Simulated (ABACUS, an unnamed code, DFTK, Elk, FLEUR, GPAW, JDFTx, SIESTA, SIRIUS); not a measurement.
**Li2S: programs and potentials compared**

```
CELL_PARAMETERS angstrom
0.00000 2.84450 2.84450
2.84450 0.00000 2.84450
2.84450 2.84450 0.00000
ATOMIC_POSITIONS crystal
S 0.00000 0.00000 0.00000
Li 0.75000 0.75000 0.75000
Li 0.25000 0.25000 0.25000
```

Alike in all runs: task equation of state; functional PBEsol; k mesh 8 × 8 × 8; occupations fermi-dirac, width 0.05 eV; no spin polarisation; no spin-orbit coupling.

```
                                                                                      program and potentials  plane-wave cutoff (eV)         notes  equilibrium volume (Å³/atom)  bulk modulus (GPa)
                                                 ABACUS, PseudoDojo NC SR 0.4.1 PBEsol standard, plane waves                    1007             -                         15.07                42.2
                                              JDFTx, PseudoDojo-SR-PBEsol-0.4.1-standard with smoothed tails                    1007             -                         15.07                42.2
SIESTA, files PseudoDojo sr-pbesol-0.4.1-standard, DZP (energy shift 0.003 Ry; two zetas on semicore shells)                       -  atomic basis                         15.50                39.1
                                                                       Elk, all-electron APW+lo, large basis                       -             -                         15.06                42.1
                                              SIRIUS, PseudoDojo 0.4.1 PBEsol standard (scalar relativistic)                    1030             -                         15.07                42.2
                                                          DFTK, PseudoDojo SR PBEsol 0.4.1 standard (PBEsol)                    1007             -                         15.07                42.2
                                                             unnamed, all-electron LAPW, scalar-relativistic                       -             -                         15.06                42.1
                                                                                  FLEUR, all-electron, FLAPW                       -             -                         15.06                42.1
                                                               SIRIUS, all-electron FP-LAPW, apw+lo standard                       -             -                         15.06                42.2
                                                           GPAW, PAW data sets generated for this functional                     800             -                         15.14                42.0
```

The equilibrium volume spans 15.06 (SIRIUS, all-electron FP-LAPW, apw+lo standard) to 15.50 Å³/atom (SIESTA, files PseudoDojo sr-pbesol-0.4.1-standard, DZP (energy shift 0.003 Ry; two zetas on semicore shells)), with all-electron results at 15.06. The bulk modulus spans 39.1 (SIESTA, files PseudoDojo sr-pbesol-0.4.1-standard, DZP (energy shift 0.003 Ry; two zetas on semicore shells)) to 42.2 GPa (ABACUS, PseudoDojo NC SR 0.4.1 PBEsol standard, plane waves), with all-electron results at 42.1 to 42.2. The bulk modulus of SIESTA, files PseudoDojo sr-pbesol-0.4.1-standard, DZP (energy shift 0.003 Ry; two zetas on semicore shells) lies far from the others; the cause wasn't traced. Rows in atomic bases carry the error of their basis and grid, which can be large.

Differences between rows come from potentials, basis sets and numerical settings, since the functional is the same but for its coding. Runs on potential files found faulty are left out.

Wall-clock times with 3 atoms in the input: PBEsol equation of state in the unnamed code, 5.2 s on 2 threads. The hosts were shared with other jobs. The unnamed code was a development build.
